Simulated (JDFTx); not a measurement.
# TlCl under changes of volume

One of the cells (28.179 Å³/atom); the others are scaled copies at fixed shape and fractional positions:

```xyz
2
Lattice="3.8340 0.0000 0.0000 0.0000 3.8340 0.0000 0.0000 0.0000 3.8340" Properties=species:S:1:pos:R:3 pbc="T T T"
Tl    0.0000    0.0000    0.0000
Cl    1.9170    1.9170    1.9170
```

```yaml
Program: JDFTx 1.7.0 (patched build)
Functional: LDA
Potentials_or_basis: PseudoDojo-SR-LDA-0.4.1-standard with smoothed tails
Cutoff: 844 eV
Density_cutoff: 6748 eV
k_mesh: 7 × 7 × 7
Occupations: fermi-dirac, width 0.05 eV
Spin: no spin polarisation
```

| volume (Å³/atom) | energy over the lowest point (meV/atom) | pressure (GPa) | gap on the mesh (eV) |
| --- | --- | --- | --- |
| 26.488 | 0.00 | -1.7 | 2.29 |
| 27.052 | 6.97 | -2.3 | 2.31 |
| 27.615 | 15.82 | -2.8 | 2.33 |
| 28.179 | 26.30 | -3.2 | 2.36 |
| 28.743 | 38.19 | -3.6 | 2.38 |
| 29.306 | 51.32 | -3.9 | 2.40 |
| 29.870 | ? | ? | ? |

Question: What does the run at 29.870 Å³/atom give?

Answer: Energy over the lowest point 65.49 meV/atom; pressure -4.2 GPa; gap on the mesh 2.42 eV.

Worked out: A Birch-Murnaghan fit of order 3 (a polynomial in V^(-2/3)) to the other rows has no minimum within the range. It gives 65.53 meV/atom at 29.870 Å³/atom, against the run's 65.49, and -dE/dV = -4.2 GPa, against -4.2. A straight line through the other rows of the gap, of slope 1.12 eV per unit of ln V (its deformation potential), extrapolates to 2.42 eV, against the run's 2.42.

Energies are extrapolated to zero smearing.

Caveats: spin-orbit coupling is left out, which as a rule narrows the gap of such compounds by several tenths of an eV; an odd mesh through Γ misses points on the zone boundary, where band edges often lie.

Time and hardware: 7 timed runs behind this (LDA equation of state; inputs of 2 atoms) needed 21 to 30 s of wall time each (median 25 s), on one thread of Intel Xeon 6975P-C (Granite Rapids). Launch command: `jdftx -c 1 -i TlCl.in -o TlCl.out`. The hosts were shared with other jobs.
